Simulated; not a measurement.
The cell is COD entry 1509386, as deposited and not checked against the literature; nothing was relaxed.

AgI: DFT, PBE, PAW with the program's default frozen-core files, scalar-relativistic.

Command: `dft run input.yaml --threads 1 --pin off --max-ram 3072MiB --backend cpu --events-out ev --progress --plain --runs-dir out` The run took 14 s on 1 thread of Intel(R) Xeon(R) Platinum 8488C (Sapphire Rapids) (shared host), peak memory 0.45 GiB.

```yaml
crystal:
  lattice:
    - [0.0, 3.0335, 3.0335]
    - [3.0335, 0.0, 3.0335]
    - [3.0335, 3.0335, 0.0]
  atoms:
    - { symbol: Ag, position: [0.0, 0.0, 0.0] }
    - { symbol: I, position: [0.5, 0.5, 0.5] }
kpoints:
  mp_grid: { grid: [8, 8, 8] }
  band_path:
    path:
      - [0.0, 0.0, 0.0]
      - [0.5, 0.0, 0.5]
      - [0.625, 0.25, 0.625]
      - [0.375, 0.375, 0.75]
      - [0.0, 0.0, 0.0]
      - [0.5, 0.5, 0.5]
      - [0.5, 0.25, 0.75]
      - [0.5, 0.0, 0.5]
    npoints: 14
scf:
  occupations: { method: fermi_dirac, width: 0.02 }
hamiltonian:
  xc: pbe
  pseudopotentials: { kind: paw }
output:
  forces: true
  stress: true
  eigenvalues: true
  efg: { contact_densities: true }
  populations: true
  bader: true
  dos: { projected: true, de: 0.2, e_range: [-14, 8] }
  write_density: true
  write_potential: true
  elf: true
  volumetric_format: npy
```

Output:

```
Ag, I: output.efg is read without spin–orbit coupling, which moves field gradients at and beside such atoms by some per cent and up to a factor of two; PAW files take it under magnetization.noncollinear and magnetization.spin_orbit
Engine: dft
Pseudopotentials: kind: paw
Pseudopotential: Ag, paw, valence charge 19, recommended cutoff 420 eV (normal)
Pseudopotential: I, paw, valence charge 17, recommended cutoff 420 eV (normal)
Functional definition: PBE
  parameter kappa = 0.804
  parameter beta = 0.06672455060314922
  exchange = pbe_x(kappa = kappa, mu = beta*pi^2/3)
  correlation = pbe_c(beta = beta)
Crystal: 2 atoms, lattice volume = 55.829 Å³
Basis set: ecut = 420 eV, 1067 PW (Γ), exchange–correlation on 60×60×60 points (8 copies of the dense FFT grid, shifted against one another)
Bands: 22, of which v1, the nominal top of the filled ones, is band 18 counted from 1 (17 counted from 0)
Symmetry: 48 space group operations
Space group: Fm-3m (ITA 225), of the structure as read, at distance tolerance 3.8e-5 Å
k-points: 29 of 512
Non-local potential: Ag, projectors of the file, l = 0: 3, l = 1: 2, l = 2: 2, l = 3: 1
Non-local potential: I, projectors of the file, l = 0: 2, l = 1: 2, l = 2: 2, l = 3: 2
PAW form: soft (Blöchl's): semilocal exchange-correlation on the pseudo side does not see the compensation charge
PAW one-centre angular grid: Ag, 590 points (default); XC on 64 Gauss nodes
PAW one-centre angular grid: I, 590 points (default); XC on 64 Gauss nodes
Initial density: superposition of atomic densities (neutral atoms: chi_scale 0, normalization atom), corrected by the library's trained network
Initial wavefunctions: pseudopotential atomic-orbital guess
Functional: x = pbe(κ = 0.804, μ = 0.2195149727645171), c = pbe(β = 0.06672455060314922)
SCF iter   1: F=—  HF=-15103.806081 eV  |F-HF|=—  |Δ(HF+E_count)|=         —  Δρ=7.84e-4  dr2=5.79e-4  ethr=1.77e-3  ⟨swp⟩=6.1  Hψ=3068  notcnv=0
preconditioner: auto → none  [insulator: Δε(μ)=0.589 eV  Ē_g=9.702 eV  σ=0.020 eV  W_gap=1.00  n_scr=14 (ndim 8)  ℏωp=21.1 eV  f_vac=0.045  D(μ)=0.00/eV (n_scr^D=0)  ε∞_Penn≈5.7]
SCF iter   2: F=—  HF=-15103.805650 eV  |F-HF|=—  |Δ(HF+E_count)|=   4.31e-4  Δρ=3.48e-4  dr2=5.83e-5  ethr=1.61e-6  ⟨swp⟩=3.7  Hψ=1655  notcnv=0
SCF iter   3: F=—  HF=-15103.805689 eV  |F-HF|=—  |Δ(HF+E_count)|=   3.91e-5  Δρ=2.07e-4  dr2=1.80e-5  ethr=1.62e-7  ⟨swp⟩=2.0  Hψ=1133  notcnv=0
SCF iter   4: F=—  HF=-15103.805694 eV  |F-HF|=—  |Δ(HF+E_count)|=   5.38e-6  Δρ=7.02e-5  dr2=1.25e-6  ethr=5.00e-8  ⟨swp⟩=2.0  Hψ=883  notcnv=0
iter 5 did not close the SCF: its close was put off for the readings that it lacked (scf_convergence_deferred on its scf_iter line)
SCF iter   5: F=-15103.805701 eV  HF=-15103.805701 eV  |F-HF|=7.34e-8  |Δ(HF+E_count)|=   6.76e-6  Δρ=7.74e-6  dr2=2.22e-8  ethr=3.47e-9  ⟨swp⟩=2.0  Hψ=899  notcnv=0
SCF iter   6: F=-15103.805701 eV  HF=-15103.805701 eV  |F-HF|=9.86e-10  |Δ(HF+E_count)|=   8.98e-8  Δρ=1.14e-6  dr2=3.64e-10  ethr=6.16e-11  ⟨swp⟩=6.8  Hψ=4021  notcnv=0
SCF 1 converged in 6 iterations: F = -15103.805701 eV  dr2 = 3.64e-10
  greatest PAW one-centre occupation: 1.000 electrons in one spin orbital (limit 2), on the Ag atom at site 0 (counted from 0), in its partial waves of l = 0
NSCF: frozen V_eff on 99 k-points
SCF converged after 6 iterations
Free energy (F): -15103.805701 eV
Harris-Foulkes:  -15103.805701 eV  (|F-HF|=9.86e-10)
Internal energy: -15103.805701 eV  (E = F + TS)
E sigma→0 (E₀):  -15103.805701 eV
Fermi energy:    9.995580 eV
--- Per-component energies (eV) ---
  E_band       = -678.644385
  E_kinetic    = 717.204178
  E_local      = -4622.968647  (includes V_loc(G=0)·N_el)
  E_nonlocal   = -7.855351
  E_hartree    = 2214.406016
  E_xc         = -311.646326
  E_vxc        = -361.748461  (∫ρ·V_xc dr)
  E_paw        = -8720.922314  (= ΣΔE_a)
  E_vpaw       = -832.088174  (= ΣTr[D̂ρ^β])
  E_aug_tail   = 0.000321  (compensation charges beyond the density's cutoff)
  E_ewald      = -4372.023578
  E_smearing   = -0.000000  (= −TS)
  E_closure    = 0.000000  (closes the sum)
  Σ components = -15103.805701   (vs F -15103.805701, Δ=0.00e0)
--- Forces (eV/Å), atoms counted from 1 ---
  atom   1  Ag    -0.00000000     0.00000000     0.00000000
  atom   2  I      0.00000000    -0.00000000    -0.00000000
  max |Σ_I F_I| component: 6.05e-29 eV/Å
--- Stress (GPa, compression-positive) ---
        1.753522       0.000000      -0.000000
        0.000000       1.753522      -0.000000
       -0.000000      -0.000000       1.753522
  P = ⅓ Tr σ = 1.7535 GPa (17.535 kbar)
--- PAW observables at the nuclei: V_zz in 10²¹ V/m², potentials from the cell's mean, atoms counted from 1 ---
  atom   1  Ag V_zz =    -0.000000   η = 0.0000   by run symmetry: forbidden
            electrostatic potential = -7476.910293 V   contact ρ = 948363.931344 e/Å³
  atom   2  I  V_zz =    +0.000000   η = 0.0000   by run symmetry: forbidden
            electrostatic potential = -8890.658399 V   contact ρ = 1603938.397159 e/Å³
--- Band table (eV; the first three rows and the last of 29) ---
  k-point 0: bands = ["-80.9653", "-44.4857", "-44.4857", "-44.4857", "-35.1617", "-35.1617", "-35.1606", "-35.1606", "-35.1606", "-3.4119", "6.3593", "6.3593", "6.4063", "6.4063", "6.4063", "8.2737", "8.2737", "8.2737", "10.7198", "17.8626", "17.8626", "17.8626"]
  k-point 1: bands = ["-80.9653", "-44.4858", "-44.4857", "-44.4857", "-35.1617", "-35.1617", "-35.1605", "-35.1605", "-35.1605", "-3.3305", "6.1672", "6.1672", "6.2824", "6.4341", "6.4341", "7.5710", "8.5286", "8.5286", "11.6031", "16.7386", "17.5063", "17.5063"]
  k-point 2: bands = ["-80.9653", "-44.4860", "-44.4858", "-44.4858", "-35.1616", "-35.1616", "-35.1605", "-35.1604", "-35.1604", "-3.1200", "5.6109", "5.8116", "5.8116", "6.5130", "6.5130", "7.0212", "9.0397", "9.0397", "12.7836", "15.7672", "16.2999", "16.2999"]
  k-point 28: bands = ["-80.9653", "-44.4862", "-44.4862", "-44.4860", "-35.1618", "-35.1614", "-35.1603", "-35.1603", "-35.1599", "-2.6799", "5.4415", "5.7543", "5.7543", "6.7177", "6.8100", "7.0229", "7.0229", "7.6490", "12.8196", "15.6431", "16.6856", "16.6856"]
--- Löwdin populations: 2 sites ---
  site symbol       q [e]
     0     Ag     18.5454
     1      I     17.3430
  spilling = 0.003100 (of n_electrons = 36.000000)
--- Bader charges: 2 sites ---
  site symbol  charge [e]  shift [e]
     0     Ag      0.3271     0.0000
     1      I     -0.3271     0.0000
  estimated error of the sums over rays = 2.2e-4 e
```

populations.tsv:

```
# site	symbol	l	j	q
# orbitals = lowdin
# n_electrons = 36.000000
# spilling = 0.003100
0	Ag	0_4S	-	1.997818
0	Ag	0_5S	-	0.596677
0	Ag	1_4P	-	5.999532
0	Ag	2_4D	-	9.951359
1	I	0_5S	-	1.937821
1	I	1_5P	-	5.405584
1	I	2_4D	-	9.999600
```

bader_charges.tsv:

```
# site	symbol	x_ang	y_ang	z_ang	partial_charge_e	electrons	volume_ang3	relative_density_drop	shared_charge_e	partial_wave_shift_e
# quadrature_error_electrons = 2.2e-4
0	Ag	0.0000	0.0000	0.0000	0.32708	46.67292	21.26	-	0.32708	0.00000
1	I	3.0335	3.0335	3.0335	-0.32708	53.32708	34.57	-	-0.32708	0.00000
```
